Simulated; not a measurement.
# MnAu2 (I4/mmm): further runs

Runs on MnAu2. Level: PBEsol. Tasks: relaxation of cell and atoms.

Everything below comes from runs of the program. Logs are shortened: lines on timing, memory, paths and dates and some standing lists are left out, and cuts for length are marked.

**1. The crystal as given**

It takes space group I4/mmm (No. 139, tetragonal). Conventional cell: a = 3.363 Å, b = 3.363 Å, c = 8.592 Å, α = 90.00°, β = 90.00°, γ = 90.00°. Au (site symmetry 4mm) has 5 Au at 2.58 to 2.93 Å and 4 Mn at 2.70 Å as nearest neighbours. Around Mn (site symmetry 4/mmm) lie 10 Au at 2.70 to 3.01 Å.

**2. Relaxation of cell and atoms, PBEsol, collinear spin, ferromagnetic start**

Input file input.yaml:

```yaml
crystal:
  lattice:
    - [-1.6815, 1.6815, 4.296]
    - [1.6815, -1.6815, 4.296]
    - [1.6815, 1.6815, -4.296]
  atoms:
    - { symbol: Au, position: [0.65, 0.65, 0.0] }
    - { symbol: Au, position: [0.35, 0.35, 0.0] }
    - { symbol: Mn, position: [0.0, 0.0, 0.0], spin: 4.0 }
hamiltonian:
  xc: pbesol
  pseudopotentials: { kind: paw }
magnetization:
  spin_polarized: true
kpoints:
  mp_grid: { grid: [11, 11, 11] }
scf:
  occupations: { method: fermi_dirac, width: 0.05 }
output:
  forces: true
  stress: true
  eigenvalues: true
relax:
  f_tol: 0.01
  max_steps: 40
  cell: { stress_tol: 0.05 }
```

Potentials or basis: built-in PAW.

Command:

```console
dft run input.yaml --threads 2 --pin off --max-ram 5632MiB --backend cpu --events-out ev --progress --plain --runs-dir out
```

Standard output:

```text
Warning: RAYON_NUM_THREADS=2 ignored (pool sized by the plan → 2); use --threads N
basis.fft_grid_basis auto: the FFT boxes are laid along the combinations [[1, 0, 1], [0, 1, 1], [0, 0, 1]] of the cell's own vectors, 3.363, 3.363 and 4.910 Å long. The dense box has 24×24×36 points. Along the cell's own vectors, as sized, it would have 36×36×36, 2.25 times as many. Of the 16 symmetry operations that the crystal satisfies within crystal.symmetry.tolerance (time reversal apart; of a slab, those that keep its plane) the dense box along the cell's own vectors carries 16, and the one as laid loses 12 of those. basis.fft_grid_basis: typed keeps the cell's own vectors: state it where this run's energies or levels are differenced outside the engine with another run's, or held beside a run that keeps those vectors.
Engine: dft, aarch64-unknown-linux-gnu
Pseudopotentials: kind: paw
Pseudopotential: Au, paw, valence charge 19, recommended cutoff 420 eV (normal), Au.paw
Pseudopotential: Mn, paw, valence charge 15, recommended cutoff 420 eV (normal), Mn.paw
Functional definition: PBEsol
  exchange = pbesol_x
  correlation = pbesol_c
Crystal: 3 atoms, lattice volume = 48.587 Å³
Basis set: ecut = 420 eV, 963 PW (Γ), FFT grids on a1+a3, a2+a3, a3, exchange–correlation on 48×48×72 points (8 copies of the dense FFT grid, shifted against one another)
Bands: 35, of which v1, the nominal top of the filled ones, is band 27 counted from 1 (26 counted from 0)
Symmetry: 16 space group operations
Space group: I4/mmm (ITA 139), of the structure as read, at distance tolerance 3.6e-5 Å
Magnetic group: BNS 139.531 (UNI 1191), of the structure as read, at distance tolerance 3.6e-5 Å
k-points: 126 of 1331
Non-local potential: Au, projectors of the file, l = 0: 3, l = 1: 2, l = 2: 2, l = 3: 1
Non-local potential: Mn, projectors of the file, l = 0: 3, l = 1: 2, l = 2: 3, l = 3: 1
PAW form: soft (Blöchl's): semilocal exchange-correlation on the pseudo side does not see the compensation charge
PAW frozen core: Au, regenerated for the run's functional, and the local potential with it (the file was generated under x = pbe(κ = 0.804, μ = 0.2195149727645171), c = pbe(β = 0.06672455060314922))
PAW frozen core: Mn, regenerated for the run's functional, and the local potential with it (the file was generated under x = pbe(κ = 0.804, μ = 0.2195149727645171), c = pbe(β = 0.06672455060314922))
PAW one-centre angular grid: Au, 590 points (default); XC on 64 Gauss nodes
PAW one-centre angular grid: Mn, 590 points (default); XC on 64 Gauss nodes
Initial density: superposition of atomic densities (chi_scale 0.1, normalization cell, long waves kept (reshape's long-wave potential 0.00 eV rms))
Starting moments: Σ|m| = 4 μB on 1 of 3 sites
Initial wavefunctions: pseudopotential atomic-orbital guess
Functional: x = pbesol(κ = 0.804, μ = 0.12345679012345678), c = pbesol(β = 0.046)
SCF iter   1: F=—  HF=-29886.770060 eV  |F-HF|=—  |Δ(HF+E_count)|=         —  Δρ=1.10e-1 (↑9.84e-2 ↓1.10e-1)  dr2=3.29e1  dr2_m=6.94e-2  M=3.764 μB ∫|m|=3.918 μB  β_m=0.30  ethr=3.10e-3  ⟨swp⟩=5.3  Hψ=30683  notcnv=0  defer=29
Mixer restart at iter 1: flushing history
preconditioner: auto → Kerker (q_TF=auto, 2.768 Å⁻¹)  [metal: Δε(μ)=0.008 eV  Ē_g=9.146 eV  σ=0.050 eV  W_gap=0.04  n_scr=14 (ndim 8)  ℏωp=28.7 eV  f_vac=0.000  D(μ)=1.60/eV (n_scr^D=10)]
spin=Collinear: Kerker preconditioning applied to the charge; magnetization (m = ρ↑ − ρ↓) channel mixes plain (no charge-response kernel on spin).
SCF iter   2: F=—  HF=-29884.605344 eV  |F-HF|=—  |Δ(HF+E_count)|=    2.16e0  Δρ=5.58e-2 (↑4.51e-2 ↓5.58e-2)  dr2=9.45e0  dr2_m=2.26e-2  M=3.854 μB ∫|m|=4.025 μB  β_m=0.43  ethr=3.10e-3  ⟨swp⟩=3.0  Hψ=18352  notcnv=0  defer=436
SCF iter   3: F=—  HF=-29883.117226 eV  |F-HF|=—  |Δ(HF+E_count)|=    1.49e0  Δρ=1.50e-2 (↑1.50e-2 ↓1.49e-2)  dr2=1.02e0  dr2_m=2.68e-3  M=3.896 μB ∫|m|=4.097 μB  β_m=0.53  ethr=3.10e-3  ⟨swp⟩=2.9  Hψ=16284  notcnv=0  defer=465
SCF iter   4: F=—  HF=-29882.882955 eV  |F-HF|=—  |Δ(HF+E_count)|=   2.34e-1  Δρ=9.53e-3 (↑8.88e-3 ↓9.53e-3)  dr2=1.24e-1  dr2_m=1.21e-3  M=3.922 μB ∫|m|=4.142 μB  β_m=0.67  ethr=1.92e-3  ⟨swp⟩=2.2  Hψ=12279  notcnv=0  defer=484
SCF iter   5: F=—  HF=-29882.933147 eV  |F-HF|=—  |Δ(HF+E_count)|=         —  Δρ=8.73e-3 (↑2.03e-3 ↓8.73e-3)  dr2=4.02e-2  dr2_m=8.30e-3  M=3.985 μB ∫|m|=4.213 μB  β_m=0.67  ethr=2.34e-4  ⟨swp⟩=2.9  Hψ=17805  notcnv=0  defer=487
Mixer restart at iter 5: flushing history
SCF iter   6: F=—  HF=-29882.946271 eV  |F-HF|=—  |Δ(HF+E_count)|=   1.31e-2  Δρ=3.64e-3 (↑3.42e-3 ↓3.64e-3)  dr2=2.74e-3  dr2_m=4.86e-3  M=4.001 μB ∫|m|=4.228 μB  β_m=0.84  ethr=7.59e-5  ⟨swp⟩=2.0  Hψ=13376  notcnv=0  defer=488
SCF iter   7: F=—  HF=-29882.945822 eV  |F-HF|=—  |Δ(HF+E_count)|=   4.49e-4  Δρ=1.71e-3 (↑1.71e-3 ↓1.47e-3)  dr2=5.08e-3  dr2_m=1.77e-5  M=4.000 μB ∫|m|=4.227 μB  β_m=0.77  ethr=5.17e-6  ⟨swp⟩=2.0  Hψ=15912  notcnv=0  defer=484
SCF iter   8: F=—  HF=-29882.944652 eV  |F-HF|=—  |Δ(HF+E_count)|=   1.17e-3  Δρ=7.80e-4 (↑7.80e-4 ↓5.24e-4)  dr2=4.36e-4  dr2_m=1.07e-5  M=4.004 μB ∫|m|=4.232 μB  β_m=0.88  ethr=5.17e-6  ⟨swp⟩=2.0  Hψ=16643  notcnv=0  defer=485
SCF iter   9: F=—  HF=-29882.944828 eV  |F-HF|=—  |Δ(HF+E_count)|=   1.76e-4  Δρ=2.61e-4 (↑2.61e-4 ↓2.07e-4)  dr2=8.84e-5  dr2_m=7.09e-7  M=4.003 μB ∫|m|=4.231 μB  β_m=0.94  ethr=8.22e-7  ⟨swp⟩=2.0  Hψ=12150  notcnv=0  defer=485
SCF iter  10: F=—  HF=-29882.944822 eV  |F-HF|=—  |Δ(HF+E_count)|=   6.05e-6  Δρ=4.19e-5 (↑3.40e-5 ↓4.19e-5)  dr2=3.47e-6  dr2_m=1.68e-7  M=4.002 μB ∫|m|=4.230 μB  β_m=0.97  ethr=1.67e-7  ⟨swp⟩=2.1  Hψ=12784  notcnv=0  defer=485
SCF iter  11: F=—  HF=-29882.944821 eV  |F-HF|=—  |Δ(HF+E_count)|=   3.45e-7  Δρ=1.74e-5 (↑1.74e-5 ↓9.75e-6)  dr2=3.58e-7  dr2_m=1.34e-8  M=4.002 μB ∫|m|=4.230 μB  β_m=0.99  ethr=6.54e-9  ⟨swp⟩=2.2  Hψ=12540  notcnv=0  defer=485
[... 82 lines left out ...]
iter 1 solved again at ethr=2.06e-9 eV; its pass at ethr=3.10e-3 eV (dr2=1.09e-6 eV) is discarded
SCF iter   1: F=—  HF=-29883.124221 eV  |F-HF|=—  |Δ(HF+E_count)|=         —  Δρ=1.60e-5 (↑1.41e-5 ↓1.60e-5)  dr2=7.49e-8  dr2_m=1.16e-8  M=3.959 μB ∫|m|=4.207 μB  β_m=0.65  ethr=2.06e-9  ⟨swp⟩=4.1  Hψ=63631  notcnv=0
spin=Collinear: Kerker preconditioning applied to the charge; magnetization (m = ρ↑ − ρ↓) channel mixes plain (no charge-response kernel on spin).
SCF iter   2: F=—  HF=-29883.124221 eV  |F-HF|=—  |Δ(HF+E_count)|=   5.52e-8  Δρ=6.44e-6 (↑6.44e-6 ↓5.92e-6)  dr2=1.73e-8  dr2_m=3.33e-9  M=3.959 μB ∫|m|=4.207 μB  β_m=0.62  ethr=1.41e-10  ⟨swp⟩=2.5  Hψ=15465  notcnv=0
SCF iter   3: F=—  HF=-29883.124221 eV  |F-HF|=—  |Δ(HF+E_count)|=   3.04e-9  Δρ=1.93e-6 (↑1.93e-6 ↓1.38e-6)  dr2=1.83e-9  dr2_m=1.35e-10  M=3.959 μB ∫|m|=4.207 μB  β_m=0.57  ethr=3.26e-11  ⟨swp⟩=2.5  Hψ=13103  notcnv=0
SCF iter   4: F=—  HF=-29883.124221 eV  |F-HF|=—  |Δ(HF+E_count)|=   2.28e-9  Δρ=9.17e-7 (↑4.34e-7 ↓9.17e-7)  dr2=4.13e-10  dr2_m=5.61e-11  M=3.959 μB ∫|m|=4.207 μB  β_m=0.78  ethr=3.46e-12  ⟨swp⟩=2.0  Hψ=12950  notcnv=0
SCF iter   5: F=—  HF=-29883.124221 eV  |F-HF|=—  |Δ(HF+E_count)|=   2.85e-9  Δρ=8.43e-7 (↑2.21e-7 ↓8.43e-7)  dr2=7.17e-10  dr2_m=5.73e-11  M=3.959 μB ∫|m|=4.207 μB  β_m=0.89  ethr=1.00e-12  ⟨swp⟩=2.3  Hψ=13049  notcnv=0
SCF iter   6: F=—  HF=-29883.124221 eV  |F-HF|=—  |Δ(HF+E_count)|=   1.01e-9  Δρ=4.67e-7 (↑3.30e-7 ↓4.67e-7)  dr2=1.89e-10  dr2_m=5.00e-11  M=3.959 μB ∫|m|=4.207 μB  β_m=0.95  ethr=1.00e-12  ⟨swp⟩=2.0  Hψ=13236  notcnv=0
SCF iter   7: F=—  HF=-29883.124221 eV  |F-HF|=—  |Δ(HF+E_count)|=  1.02e-10  Δρ=7.85e-8 (↑7.85e-8 ↓5.67e-8)  dr2=1.11e-11  dr2_m=9.79e-14  M=3.959 μB ∫|m|=4.207 μB  β_m=0.97  ethr=1.00e-12  ⟨swp⟩=1.7  Hψ=9601  notcnv=0
SCF iter   8: F=-29883.124221 eV  HF=-29883.124221 eV  |F-HF|=0.00e0  |Δ(HF+E_count)|=  7.28e-12  Δρ=3.19e-8 (↑3.19e-8 ↓2.47e-8)  dr2=1.71e-12  dr2_m=1.27e-14  M=3.959 μB ∫|m|=4.207 μB  ethr=1.00e-12  ⟨swp⟩=3.8  Hψ=33011  notcnv=0
SCF 7 converged in 8 iterations: F = -29883.124221 eV  dr2 = 1.71e-12
relax step   7: F+E_penalty+E_count = -29883.12422103 eV  Δ(F+E_penalty+E_count) = +1.875e-4 eV  max|allowed force component| = 1.462e-3 eV/Å  Δτ_max = 0.0000 Å  P = -0.003 GPa  Ω = 48.015 Å³  stress off target by 2.00e-2 GPa  SCF on the basis re-selected at this cell (its energy is not comparable with the rows above)  (8 SCF iters)
basis re-selected at this cell: Δ(F+E_penalty+E_count) = +1.875e-4 eV, ΔP = +0.002 GPa vs the last step (what re-selecting the basis moved, of the pressure what is left beyond the Pulay correction that the steps carried, after the strain that the cell walked since its last selection, with what the two solves' SCF thresholds leave and, on support functions, any second-order correction that the steps lacked; it is no measure of the basis error at this ecutwfc). This SCF's stress stands 2.00e-2 GPa from its target on what of the cell is left free (relax.cell.stress_tol is 5.00e-2 GPa) and its largest allowed force component is 1.46e-3 eV/Å (relax.f_tol is 1.00e-2 eV/Å): within both
SCF converged after 8 iterations
Magnetization: 3.9588 μB (28.4794 up, 24.5206 down)
Absolute magnetization: 4.2101 μB (∫|ρ↑−ρ↓|, with the PAW one-centre terms)
Spin contamination: 0.1744 ħ² per cell (⟨S²⟩ above its minimum at these occupations)
Per-site moments (μB) at R_I (Å): [(0.0611163937430739, 1.129161819410108), (0.061116393743074135, 1.1291618194101085), (3.7894234383221073, 1.129161819410108)]
Free energy (F): -29883.124221 eV
Harris-Foulkes:  -29883.124221 eV  (|F-HF|=0.00e0)
Internal energy: -29883.114779 eV  (E = F + TS)
E sigma→0 (E₀):  -29883.119500 eV
Entropy (-TS):   -0.009442 eV (-3.147 meV/atom)
Fermi energy:    19.266362 eV
--- Per-component energies (eV) ---
  E_band       = -655.485006
  E_kinetic    = 1510.936532
  E_local      = -5271.375856  (includes V_loc(G=0)·N_el)
  E_nonlocal   = 401.832355
  E_hartree    = 2213.205397
  E_xc         = -565.894525
  E_vxc        = -694.111356  (∫ρ·V_xc dr)
  E_paw        = -20404.495879  (= ΣΔE_a)
  E_vpaw       = -1029.180187  (= ΣTr[D̂ρ^β])
  E_aug_tail   = 0.002751  (compensation charges beyond the density's cutoff)
  E_ewald      = -7768.114162
  E_core_change = 0.788608  (= ΣΔE_core)
  E_smearing   = -0.009442  (= −TS)
  E_closure    = 0.000000  (closes the sum)
  Σ components = -29883.124221   (vs F -29883.124221, Δ=0.00e0)
--- Forces (eV/Å), atoms counted from 1 ---
  atom   1  Au     0.00000000    -0.00000000    -0.00146152
  atom   2  Au     0.00000000    -0.00000000     0.00146152
  atom   3  Mn    -0.00000000     0.00000000     0.00000000
  max |Σ_I F_I| component: 2.43e-17 eV/Å
--- Stress (GPa, compression-positive) ---
       -0.015015       0.000000       0.000000
        0.000000      -0.015015       0.000000
        0.000000       0.000000       0.019993
  P = ⅓ Tr σ = -0.0033 GPa (-0.033 kbar)
--- Band table (eV; the first three rows and the last of 252) ---
  k-point 0 ↑: bands = ["-86.6682", "-86.6530", "-61.6666", "-38.1593", "-38.0704", "-38.0704", "-37.9966", "-37.9895", "-37.9895", "-30.5403", "-30.5403", "-30.5156", "9.4723", "13.1437", "13.2764", "14.0709", "14.0808", "14.0883", "14.7705", "14.7705", "15.0297", "15.0297", "16.3216", "16.3348", "16.8301", "16.8301", "17.2800", "17.6700", "21.5804", "21.8674", "28.6234", "28.6234", "28.8980", "28.8980", "30.0741"]
  k-point 1 ↑: bands = ["-86.6677", "-86.6534", "-61.6665", "-38.1590", "-38.0728", "-38.0697", "-37.9963", "-37.9932", "-37.9899", "-30.5416", "-30.5413", "-30.5154", "9.7417", "13.2189", "13.3727", "13.8766", "13.9762", "14.1463", "14.7149", "14.7610", "14.8361", "15.2211", "15.9250", "16.3679", "16.8458", "17.2522", "17.3029", "17.8129", "21.8745", "22.1674", "26.6068", "27.2527", "27.9029", "27.9791", "32.3534"]
  k-point 2 ↑: bands = ["-86.6663", "-86.6544", "-61.6661", "-38.1572", "-38.0792", "-38.0658", "-38.0153", "-37.9908", "-37.9859", "-30.5449", "-30.5442", "-30.5147", "10.4861", "13.3910", "13.4282", "13.6133", "13.8539", "14.3069", "14.3363", "14.6105", "14.7493", "15.5889", "15.9933", "16.4026", "16.8800", "17.2008", "17.6349", "17.8963", "22.7057", "22.9931", "24.5923", "25.5100", "26.3722", "26.5616", "32.2750"]
  k-point 125 ↓: bands = ["-86.6065", "-86.5992", "-57.5860", "-38.0315", "-38.0109", "-38.0007", "-37.9984", "-37.9162", "-37.9149", "-26.5255", "-26.5247", "-26.5239", "11.4932", "12.4472", "12.7720", "12.9335", "14.0132", "14.2274", "14.4801", "15.2392", "15.9576", "16.0880", "16.1432", "16.9462", "20.0705", "20.7568", "20.8151", "20.8620", "20.9176", "23.7429", "24.9241", "29.6572", "30.9575", "32.9920", "34.0152"]
--- Relaxed structure (6 steps of the walk, 5 accepted, 1 SCFs on fresh bases) ---
  F+E_penalty+E_count = -29883.12422103 eV   max|allowed force component| = 1.462e-3 eV/Å   (the final SCF, on the basis selected at the relaxed cell)
  cell:  # Å, volume = 48.0149 Å³
    - [-1.6691702618112092, 1.6691702618112092, 4.30839091459274]
    - [1.6691702618112092, -1.6691702618112092, 4.30839091459274]
    - [1.6691702618112092, 1.6691702618112092, -4.30839091459274]
  atoms:
    - { symbol: Au, position: [0.6608445565544826, 0.6608445565544826, -1.927679456418888e-36] }
    - { symbol: Au, position: [0.33915544344551724, 0.33915544344551724, 5.204343860132469e-36] }
    - { symbol: Mn, position: [6.729994863348878e-20, 6.729994863348879e-20, -3.541979211517253e-36] }
```

It took 2 min on 2 threads of Arm Neoverse V1, shared host; peak memory 0.58 GiB.

Results:

| Item | Value |
| --- | --- |
| Free energy | -29883.1242 eV |
| Relaxed volume | 16.00 Å³/atom |
| Relaxed cell | a = 4.913 Å, b = 4.913 Å, c = 4.913 Å, α = 140.27°, β = 140.27°, γ = 57.44° |
| Space group after relaxing (to 0.05 Å) | I4/mmm (No. 139) |
| Energy gained by relaxing | 59.8 meV/atom |
| Ionic steps | 6 |
| Pressure after relaxing | 0.0 GPa |
| Band gap on the k mesh | none (metal or under the smearing width) |
| Net moment | 3.96 μB per cell |
| Absolute moment | 4.21 μB per cell |
| Site moments | Au +0.06; Mn +3.79 μB |

The path:
| step | energy change (eV) | largest force (eV/Å) | volume (Å³) |
| --- | --- | --- | --- |
| 1 | 0.0000 | 1.9836 | 48.59 |
| 2 | -0.1763 | 0.1166 | 48.50 |
| 3 | -0.1795 | 0.0102 | 47.91 |
| 4 | -0.1796 | 0.0029 | 48.01 |
| 5 | -0.1796 | 0.0014 | 48.01 |
| 6 | -0.1794 | 0.0015 | 48.01 |

Final structure:
```yaml
crystal:
  lattice:
    - [-1.66917, 1.66917, 4.30839]
    - [1.66917, -1.66917, 4.30839]
    - [1.66917, 1.66917, -4.30839]
  atoms:
    - { symbol: Au, position: [0.66084, 0.66084, 0.00000] }
    - { symbol: Au, position: [0.33916, 0.33916, 0.00000] }
    - { symbol: Mn, position: [0.00000, 0.00000, 0.00000] }
```

Caveat: the plane-wave basis is chosen anew once the cell has moved, so the energies of steps on either side of that aren't comparable; the PAW data sets come from PBE, with cores solved anew for the run's functional, which leaves a small shift of forces and pressure. The run has no spin-orbit coupling, so splittings on Au are missing.

**3. Relaxation of cell and atoms, PBEsol, collinear spin, ferromagnetic start, target pressure 2 GPa, at which the enthalpy is minimised**

Changes to input.yaml since step 2:

```diff
@@ -25,2 +25,2 @@
   max_steps: 40
-  cell: { stress_tol: 0.05 }
+  cell: { stress_tol: 0.05, p_target: 2.0 }
```

Potentials or basis: built-in PAW.

Command:

```console
dft run input.yaml --threads 2 --pin off --max-ram 5632MiB --backend cpu --events-out ev --progress --plain --runs-dir out
```

It took 2 min on 2 threads of Arm Neoverse V1, shared host; peak memory 0.58 GiB.

The run converged. Its results:

```yaml
Free_energy: -29883.1204 eV
Relaxed_volume: 15.80 Å³/atom
Relaxed_cell: a = 4.895 Å, b = 4.895 Å, c = 4.895 Å, α = 140.33°, β = 140.33°, γ = 57.36°
Space_group_after_relaxing_to_0.05_Å: I4/mmm (No. 139)
Energy_change_on_relaxing_the_enthalpy_is_what_falls: -58.5 meV/atom
Ionic_steps: 6
Pressure_after_relaxing: 2.0 GPa
Band_gap_on_the_k_mesh: none (metal or under the smearing width)
Net_moment: 3.93 μB per cell
Absolute_moment: 4.18 μB per cell
Site_moments: Au +0.06; Mn +3.76 μB
```

The path:
```csv
step,energy change (eV),largest force (eV/Å),volume (Å³)
1,0.0000,1.9836,48.59
2,-0.1758,0.1990,47.60
3,-0.1745,0.0170,47.29
4,-0.1764,0.0119,47.43
5,-0.1760,0.0014,47.40
6,-0.1756,0.0014,47.40
```

Final structure:
```
CELL_PARAMETERS angstrom
-1.66109 1.66109 4.29460
1.66109 -1.66109 4.29460
1.66109 1.66109 -4.29460
ATOMIC_POSITIONS crystal
Au 0.66084 0.66084 0.00000
Au 0.33916 0.33916 0.00000
Mn 0.00000 0.00000 0.00000
```

Levels at points of the mesh, in eV from the Fermi level:
Spin up:
| k point | band 25 | band 26 | band 27 | band 28 | band 29 | band 30 | band 31 | band 32 |
| --- | --- | --- | --- | --- | --- | --- | --- | --- |
| (0.00, 0.00, 0.00) | -2.43 | -2.43 | -1.98 | -1.58 | 2.33 | 2.63 | 9.45 | 9.45 |
Spin down:
| k point | band 22 | band 23 | band 24 | band 25 | band 26 | band 27 |
| --- | --- | --- | --- | --- | --- | --- |
| (0.00, 0.00, 0.00) | -4.22 | -2.91 | -0.82 | 0.79 | 0.79 | 0.97 |

Caveat: the plane-wave basis is chosen anew once the cell has moved, so the energies of steps on either side of that aren't comparable; the PAW data sets come from PBE, with cores solved anew for the run's functional, which leaves a small shift of forces and pressure. The run has no spin-orbit coupling, so splittings on Au are missing.
